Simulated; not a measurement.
Calculated field gradients at the nuclei for Sr₂SiCl₂O₃

The cell is a Materials Project structure (computed, not necessarily an observed phase), atoms as given.

Space group I4/m (No. 87); a = 11.2952, c = 9.6715 Å.

```
site  Wyckoff  site symmetry       x       y       z
  Sr      16i              1  0.4186  0.2490  0.2701
  Si       8h            m..  0.5965  0.3179  0.0000
Cl13       8h            m..  0.0964  0.7449  0.0000
Cl14       4e            4..  0.0000  0.0000  0.2010
Cl18       4d           -4..  0.5000  0.0000  0.2500
 O21       8h            m..  0.4497  0.3359  0.0000
 O22      16i              1  0.8707  0.2449  0.6457
```

One atom of each set is listed; the run and its k-mesh use a cell of 32 atoms with edges of 9.34, 9.34, 9.34 Å.

Level of theory: DFT, PBE, plane waves and PAW, scalar-relativistic, 420 eV cutoff, Γ-centred 3×3×3 k-points, Fermi–Dirac smearing 0.02 eV.

Conventions: |V_zz| ≥ |V_yy| ≥ |V_xx|, η = (V_xx − V_yy)/V_zz, C_Q = eQV_zz/h.

⁸⁷Sr: I = 9/2, Q = 305.0 mb; ³⁷Cl: I = 3/2, Q = -63.93 mb; ¹⁷O: I = 5/2, Q = -25.58 mb. Nuclear quadrupole moments: year-2017 set (Pyykkö).

| site | atoms | first shell | V_zz (10²¹ V/m²) | η | C_Q (MHz) |
| --- | --- | --- | --- | --- | --- |
| Sr | 8 | 4 O at 2.52–2.81 Å, 5 Cl at 2.97–3.63 Å; also 2 Si at 3.34–3.39 Å, 1 Sr at 3.83 Å | 7.50 | 0.55 | 55.3 |
| Si | 4 | 4 O at 1.62–1.67 Å | -4.60 | 0.45 | – |
| Cl13 | 4 | 6 Sr at 3.00–3.63 Å, 1 Si at 3.54 Å | -3.29 | 0.03 | 5.08 |
| Cl14 | 2 | 4 Sr at 2.99 Å | -5.33 | 0.00 | 8.24 |
| Cl18 | 2 | 4 Sr at 2.97 Å | -4.34 | 0.00 | 6.71 |
| O21 | 4 | 2 Si at 1.67 Å, angle 160°; also 2 Sr at 2.81 Å | 9.02 | 0.04 | -5.58 |
| O22 | 8 | 1 Si at 1.62 Å; also 3 Sr at 2.52–2.67 Å | 4.79 | 0.03 | -2.96 |

An axis of threefold or higher order runs through Cl14 and Cl18, so V_zz lies along it and η is zero. At O21 V_zz points along the line of its two bonds (within 1°). At O22 V_zz points along its bond to Si (within 5°).

Si has no stable isotope with a ground-state quadrupole moment in the table, so no C_Q is given.

Without spin–orbit coupling (the program notes it for Sr) the gradients can shift by some per cent, and by up to a factor of two, as the program warns.

The run took 72 s of wall time (72 s of CPU time) and 1.1 GiB at its peak, on 1 thread of Arm Neoverse V2 (aarch64; 8 cores open to the job, memory cap 2.5 GiB, no GPU), a shared host with a load of 0.4 a core.
